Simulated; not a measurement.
Runs of the program on GaP. The structure is hexagonal, space group P6_3mc (No. 186). Conventional cell: a = 3.842 Å, b = 3.842 Å, c = 6.333 Å, α = 90.00°, β = 90.00°, γ = 120.00°. Ga (site symmetry 3m) has 4 P at 2.36 to 2.37 Å as nearest neighbours. Around P (site symmetry 3m) lie 4 Ga at 2.36 to 2.37 Å. Measurements of this composition are mostly on another form, of space group No. 216.

```csv
share of exact exchange,gap on the mesh (eV),pressure (GPa),largest force (eV/Å)
0.4,2.72,0.0,0.01
0.1,1.69,(b),0.01
0.05,1.52,2.3,0.01
0.15,(c),(a),-
0.25,2.22,0.9,-
```

Alike in all rows: task single point; level HSE06 form with a typed share of exact exchange; potentials or basis built-in PAW; no spin polarisation; cell as given; k mesh 4 × 4 × 2; cutoff (eV) 420; smearing fermi-dirac 0.05 eV; the mesh is coarse, so values aren't converged.

Q: Fill in the values left out.

A: (a) 1.6; (b) 2.0; (c) 1.86.

Caveats: all runs use coarse meshes; the PAW data sets come from PBE, with cores solved anew for the run's functional, which leaves a small shift of forces and pressure; the thresholds are loose for stress.

A k mesh can miss the band edges, and the runs leave out spin-orbit coupling on Ga.

Cost: 5 timed runs behind this (inputs of 4 atoms) took 23 to 31 s of wall time each (median 26 s), on 2 threads of Arm Neoverse N1. Launch command: `dft run input.yaml --threads 2 --pin off --max-ram 5632MiB --backend cpu --events-out ev --progress --plain --runs-dir out`. The hosts were shared, and the program was a development build.
